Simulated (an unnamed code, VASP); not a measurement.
## GaAs in VASP and in the unnamed code

```
As Ga
1.0
     3.99359    0.00000    0.00000
    -1.99680    3.45855    0.00000
     0.00000    0.00000    6.58611
As Ga
2 2
Direct
  0.66667 0.33333 0.87402
  0.33333 0.66667 0.37402
  0.66667 0.33333 0.49998
  0.33333 0.66667 0.99998
```

Measurements of this composition are mostly on another form, of space group No. 216.

Alike in both runs: task single point; functional PBE; k mesh 8 × 8 × 4; occupations gaussian, width 0.012 eV; no spin polarisation.

```csv
,VASP,unnamed code
version,VASP 6.6.1,unnamed code
potentials or method,"VASP PAW PBE potentials, release 64 (As, Ga_d)",unnamed-code PAW
plane-wave cutoff (eV),520,420
valence electrons in the cell,36,56
```

```tsv
	VASP	unnamed code	unnamed code less VASP
gap on the k mesh at the Fermi level (eV)	0.47	0.47	-0.003
least direct gap on the mesh (eV)	0.47	0.47	-0.003
pressure (GPa)	2.9	2.7	-0.17
largest component of the traceless stress (GPa)	0.07	0.08	+0.005
rms of the force components (eV/Å)	0.009	0.008	-0.0004
```

Atom by atom the forces differ by 0.000 eV/Å (rms over components). With one functional, cell and mesh, what is left measures potentials, basis and numerics. The two sets of potentials don't hold the same shells in valence.

A k mesh can miss the band edges. PBE gaps usually lie below the measured ones, often by a third to a half.

Cost of the runs:

|  | VASP | unnamed code |
| --- | --- | --- |
| wall time | not given | 6.6 s |
| run on | 1 core | 2 threads |
| processor | AMD EPYC 7R43 (Zen 3) | Intel Xeon at 2.5 GHz (Skylake/Cascade Lake) |
| launch command | `mpirun -np 1 vasp_std > vasp.out` | `dft run input.yaml --threads 2 --pin off --max-ram 5632MiB --backend cpu --events-out ev --progress --plain --runs-dir out` |

Each run was timed once on a host shared with other jobs, which can slow it. A run may also have computed things that aren't shown. The unnamed code was a development build.
